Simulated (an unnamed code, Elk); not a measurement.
**YbSb: levels along high-symmetry lines**

```
Yb Sb
1.0
     0.00000    2.96100    2.96100
     2.96100    0.00000    2.96100
     2.96100    2.96100    0.00000
Yb Sb
1 1
Cartesian
  0.0000 0.0000 0.0000
  2.9610 2.9610 2.9610
```

Atoms are numbered in the order listed.

Conventional cell: a = 5.922 Å, b = 5.922 Å, c = 5.922 Å, α = 90.00°, β = 90.00°, γ = 90.00°. Yb (atom 1) has 6 Sb at 2.96 Å as nearest neighbours. Sb (atom 2) has 6 Yb at 2.96 Å as nearest neighbours.

The cell comes from COD entry 9008773, which wasn't checked; take it as a given geometry.

Where the f shell is localised, expect the real compound to differ from this run without U.

Spin–orbit coupling is left out, though it moves levels of the heavy atoms by tenths of an eV or more.

Level of theory: DFT, PBE, all-electron APW+lo, Dirac cores, scalar-relativistic bands in Elk 11.2.3 with local patches.

Numerical set-up: a Γ-centred 10×10×10 k mesh, Fermi–Dirac smearing of 0.0272 eV, R·Kmax = 8 on the mean sphere radius, lmax = 10, no spin polarisation; the unnamed code's LAPW agrees with Elk's plain run of this crystal in finding no gap (where the two part, Elk's levels and gaps are left out).

Points in fractions of the reciprocal vectors of this cell: Γ (0, 0, 0), X (0.5, 0, 0.5), U (0.625, 0.25, 0.625), K (0.375, 0.375, 0.75), L (0.5, 0.5, 0.5), W (0.5, 0.25, 0.75). The path joins them by straight lines in the order Γ–X–U–K–Γ–L–W–X; legs that retrace an earlier one aren't tabulated. Energies are in eV from the Fermi level.

Task: Metal or insulator at this level of theory?

Result: No gap opens: metallic or semimetallic.

Task: Tabulate bands 16 to 21, counted from the lowest band of the run, along the path.

Result: 
```
k (1/Å)  point  band 16  band 17  band 18  band 19  band 20  band 21
   0.00      Γ    -0.31    -0.31     1.93     1.93     1.93     2.51
   0.15           -0.31    -0.31     1.04     1.48     1.48     2.34
   0.30           -0.32    -0.32     0.07     0.99     0.99     1.95
   0.45           -0.33    -0.33    -0.25     0.66     0.66     1.49
   0.61           -0.34    -0.34    -0.32     0.48     0.48     1.07
   0.76           -0.36    -0.35    -0.30     0.41     0.41     0.74
   0.91           -0.36    -0.36    -0.29     0.39     0.39     0.52
   1.06      X    -0.36    -0.36    -0.28     0.39     0.39     0.45
   1.19           -0.36    -0.36    -0.28    -0.11     0.32     1.01
   1.31           -0.37    -0.36    -0.30    -0.28     0.14     1.56
   1.44      U    -0.37    -0.36    -0.34    -0.28    -0.05     2.17
   1.57           -0.37    -0.36    -0.34    -0.28    -0.15     2.62
   1.70           -0.37    -0.36    -0.35    -0.28    -0.22     3.32
   1.83           -0.37    -0.36    -0.35    -0.28    -0.22     3.32
   1.96           -0.37    -0.36    -0.34    -0.28    -0.15     2.62
   2.09      K    -0.37    -0.36    -0.34    -0.28    -0.05     2.17
   2.23           -0.37    -0.36    -0.35    -0.28    -0.18     3.00
   2.37           -0.37    -0.36    -0.34    -0.28    -0.24     3.98
   2.51           -0.35    -0.35    -0.32    -0.26    -0.23     3.86
   2.65           -0.34    -0.33    -0.27    -0.17    -0.12     3.40
   2.79           -0.33    -0.32    -0.15     0.19     0.21     3.02
   2.93           -0.32    -0.31     0.26     0.77     0.79     2.74
   3.07           -0.31    -0.31     1.18     1.46     1.47     2.57
   3.21      Γ    -0.31    -0.31     1.93     1.93     1.93     2.51
   3.36           -0.32    -0.31     1.07     1.42     1.42     2.72
   3.52           -0.33    -0.31     0.10     0.70     0.70     3.05
   3.67           -0.34    -0.31    -0.23     0.13     0.13     3.23
   3.82           -0.36    -0.31    -0.29    -0.21    -0.21     3.51
   3.98           -0.37    -0.33    -0.33    -0.31    -0.29     3.99
   4.13      L    -0.38    -0.36    -0.36    -0.31    -0.29     4.51
   4.26           -0.38    -0.35    -0.35    -0.30    -0.29     4.43
   4.38           -0.38    -0.35    -0.35    -0.28    -0.27     4.26
   4.51           -0.37    -0.35    -0.35    -0.28    -0.24     3.78
   4.63           -0.37    -0.35    -0.35    -0.28    -0.22     3.54
   4.76           -0.36    -0.36    -0.35    -0.28    -0.23     3.64
   4.88      W    -0.36    -0.36    -0.36    -0.28    -0.24     4.01
   5.01           -0.36    -0.36    -0.34    -0.28    -0.22     3.02
   5.15           -0.36    -0.36    -0.30    -0.28    -0.11     2.06
   5.28           -0.37    -0.36    -0.28    -0.09     0.16     1.17
   5.41      X    -0.36    -0.36    -0.28     0.39     0.39     0.45
```

Wall-clock with 2 atoms in the input: unnamed code, 47 s, on one thread (processor not recorded). The unnamed code was a development build.
